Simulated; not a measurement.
## From the elastic tensor of Cu at 7 GPa (stress–strain coefficients) to moduli and sound speeds

Level of theory: DFT PBE, scalar-relativistic, plane waves, PAW. Plane waves to 420 eV; Γ-centred k mesh 20×20×20; Fermi-Dirac smearing of 0.15 eV. No spin polarisation.

The structure is cubic, space group Fm-3m (No. 225). The conventional cell has a = 3.577 Å, b = 3.577 Å, c = 3.577 Å, α = 90.00°, β = 90.00°, γ = 90.00°. Cu (site symmetry m-3m) is surrounded by 12 Cu at 2.53 Å.

In a metal, frequencies and elastic constants depend on the k mesh and the smearing, soft modes and shear constants most.

Relaxed-ion constants (GPa, on the Cartesian axes of the calculation):
C11 = 216.8, C12 = 154.2, C13 = 154.2, C22 = 216.8, C23 = 154.2, C33 = 216.8, C44 = 97.1, C55 = 97.1, C66 = 97.1 GPa; the others vanish.

Density 9.223 g/cm³; 1 atom in 11.44 Å³.

The values that follow are for a polycrystal of randomly turned grains, by Hill's mean where one number stands. In a crystal this anisotropic the Voigt and Reuss bounds lie far apart, so Hill's mean and the sound speeds and Debye temperature from it are rough.

With S = C⁻¹: B_V = (C11+C22+C33+2(C12+C13+C23))/9, G_V = (C11+C22+C33−C12−C13−C23+3(C44+C55+C66))/15, 1/B_R = S11+S22+S33+2(S12+S13+S23), 15/G_R = 4(S11+S22+S33−S12−S13−S23)+3(S44+S55+S66); Hill is their mean. Then v_l = √((B+4G/3)/ρ), v_t = √(G/ρ), v_m = [(2/v_t³+1/v_l³)/3]^(−1/3) and Θ = (ħ/k_B)·v_m·(6π²n/V)^(1/3) for n atoms in the volume V; E = 9BG/(3B+G), ν = (3B−2G)/(2(3B+G)) and A^U = 5G_V/G_R + B_V/B_R − 6.

```json
{
  "Bulk modulus, Voigt / Reuss / Hill": "175.0 / 175.0 / 175.0 GPa",
  "Shear modulus, Voigt / Reuss / Hill": "70.8 / 52.7 / 61.8 GPa",
  "Young's modulus": "166 GPa",
  "Poisson ratio": "0.342",
  "Pugh ratio B/G": "2.83",
  "Universal anisotropy index": "1.71",
  "Longitudinal and transverse sound speeds": "5282 and 2588 m/s",
  "Debye temperature from the mean sound speed": "384 K"
}
```

Cost: 1 run of about 1.1 core-minutes, on AMD EPYC 7R13 Processor (Zen 3) (shared hosts).

Compressed copper resists a change of volume far more than a change of shape, and its shear stiffness depends strongly on direction. C44 is 97.1 GPa, well above half the difference between C11 and C12, so the soft shear is the tetragonal one that leads from fcc towards bcc. Nearest-neighbour forces in an fcc lattice already favour this order, because the C44 shear stretches and compresses close-packed bonds more effectively. The crystal is therefore stiffest in tension along the cube diagonals and most compliant along the cube edges.

C12 also exceeds C44 by much more than the pressure term alone would give for central pair forces. This points to the volume-dependent, many-body cohesion of a metal with a nearly full d shell and mobile sp electrons, with little directional bonding. The positive shear and bulk combinations show stability against small homogeneous strains at this pressure, but not against phonons of finite wavevector. The high B/G ratio fits copper's known ductility, though plastic flow itself depends on dislocations and stacking faults, which elastic constants alone don't describe.
